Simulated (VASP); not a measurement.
## CuSi53 (a cell with a defect): single point with PBE

CuSi53 (a cell with a defect):

```xyz
54
Lattice="0.0000 8.1656 8.1656 8.1656 0.0000 8.1656 8.1656 8.1656 0.0000" Properties=species:S:1:pos:R:3 pbc="T T T"
Cu    2.7219    2.7219    2.7219
Si    5.4437    5.4437    2.7219
Si    8.1656    8.1656    2.7219
Si    5.4437    2.7219    5.4437
Si    8.1656    5.4437    5.4437
Si   10.8874    8.1656    5.4437
Si    8.1656    2.7219    8.1656
Si   10.8874    5.4437    8.1656
Si   13.6093    8.1656    8.1656
Si    2.7219    5.4437    5.4437
Si    5.4437    8.1656    5.4437
Si    8.1656   10.8874    5.4437
Si    5.4437    5.4437    8.1656
Si    8.1656    8.1656    8.1656
Si   10.8874   10.8874    8.1656
Si    8.1656    5.4437   10.8874
Si   10.8874    8.1656   10.8874
Si   13.6093   10.8874   10.8874
Si    2.7219    8.1656    8.1656
Si    5.4437   10.8874    8.1656
Si    8.1656   13.6093    8.1656
Si    5.4437    8.1656   10.8874
Si    8.1656   10.8874   10.8874
Si   10.8874   13.6093   10.8874
Si    8.1656    8.1656   13.6093
Si   10.8874   10.8874   13.6093
Si   13.6093   13.6093   13.6093
Si    4.0828    4.0828    4.0828
Si    6.8046    6.8046    4.0828
Si    9.5265    9.5265    4.0828
Si    6.8046    4.0828    6.8046
Si    9.5265    6.8046    6.8046
Si   12.2483    9.5265    6.8046
Si    9.5265    4.0828    9.5265
Si   12.2483    6.8046    9.5265
Si   14.9702    9.5265    9.5265
Si    4.0828    6.8046    6.8046
Si    6.8046    9.5265    6.8046
Si    9.5265   12.2483    6.8046
Si    6.8046    6.8046    9.5265
Si    9.5265    9.5265    9.5265
Si   12.2483   12.2483    9.5265
Si    9.5265    6.8046   12.2483
Si   12.2483    9.5265   12.2483
Si   14.9702   12.2483   12.2483
Si    4.0828    9.5265    9.5265
Si    6.8046   12.2483    9.5265
Si    9.5265   14.9702    9.5265
Si    6.8046    9.5265   12.2483
Si    9.5265   12.2483   12.2483
Si   12.2483   14.9702   12.2483
Si    9.5265    9.5265   14.9702
Si   12.2483   12.2483   14.9702
Si   14.9702   14.9702   14.9702
```

The cell isn't the ideal one: grid = ENCUT=600 dk=0.35 cell=3x3x3 ISMEAR=0 SIGMA=0.05 LREAL=Auto EDIFF=1e-07.

- Program: VASP 6.6.1
- Task: single point
- Functional: PBE
- Potentials or basis: VASP PAW PBE potentials, release 64 (Cu, Si)
- Cutoff: 600 eV
- k mesh: 2 × 2 × 2
- Occupations: gaussian, width 0.05 eV
- Spin: no spin polarisation
- Further INCAR settings: LREAL = Auto; ALGO = Fast; EDIFF = 1e-07; NBANDS = 130

```yaml
Pressure: 1.0 GPa
Largest_force: 0.231 eV/Å
Band_gap_on_the_k_mesh: none (metal or under the smearing width)
```

Forces in eV/Å, atoms in the order of the input:
```
Cu   0.000  0.000  0.000
Si  -0.096 -0.096 -0.006
Si   0.096  0.096 -0.006
Si  -0.096 -0.006 -0.096
Si   0.006 -0.006 -0.006
Si   0.006  0.096 -0.096
Si   0.096 -0.006  0.096
Si   0.006 -0.096  0.096
Si  -0.003  0.003  0.003
Si  -0.006 -0.096 -0.096
Si  -0.006  0.006 -0.006
Si   0.096  0.006 -0.096
Si  -0.006 -0.006  0.006
Si   0.006  0.006  0.006
Si   0.000  0.000 -0.015
Si   0.096 -0.096  0.006
Si   0.000 -0.015  0.000
Si   0.015  0.000  0.000
Si  -0.006  0.096  0.096
Si  -0.096  0.006  0.096
Si   0.003 -0.003  0.003
Si  -0.096  0.096  0.006
Si  -0.015  0.000  0.000
Si   0.000  0.015  0.000
Si   0.003  0.003 -0.003
Si   0.000  0.000  0.015
Si  -0.003 -0.003 -0.003
Si  -0.133 -0.133 -0.133
Si   0.000  0.000  0.068
Si   0.133  0.133 -0.133
Si   0.000  0.068  0.000
Si  -0.068  0.000  0.000
Si  -0.007  0.007 -0.002
Si   0.133 -0.133  0.133
Si  -0.007 -0.002  0.007
Si   0.002  0.007  0.007
Si   0.068  0.000  0.000
Si   0.000 -0.068  0.000
Si   0.007 -0.007 -0.002
Si   0.000  0.000 -0.068
Si   0.013  0.013  0.013
Si  -0.013 -0.013  0.013
Si   0.007 -0.002 -0.007
Si  -0.013  0.013 -0.013
Si   0.002 -0.007 -0.007
Si  -0.133  0.133  0.133
Si  -0.002 -0.007  0.007
Si   0.007  0.002  0.007
Si  -0.002  0.007 -0.007
Si   0.013 -0.013 -0.013
Si  -0.007  0.002 -0.007
Si   0.007  0.007  0.002
Si  -0.007 -0.007  0.002
Si   0.000  0.000  0.000
```

Levels at points of the mesh, in eV from the Fermi level:
```tsv
k point	band 109	band 110	band 111	band 112	band 113	band 114
(0.00, 0.00, 0.00)	-0.53	-0.53	0.38	0.38	0.38	0.55
(0.50, 0.00, 0.00)	-0.95	-0.67	-0.67	0.14	0.14	0.84
(0.50, 0.50, 0.00)	-0.99	-0.80	-0.76	-0.03	-0.03	0.56
```

Wall time 18 min on 4 MPI ranks on Intel(R) Xeon(R) Platinum 8488C (Sapphire Rapids), with other jobs on the host, peak memory 1.1 GiB a rank.
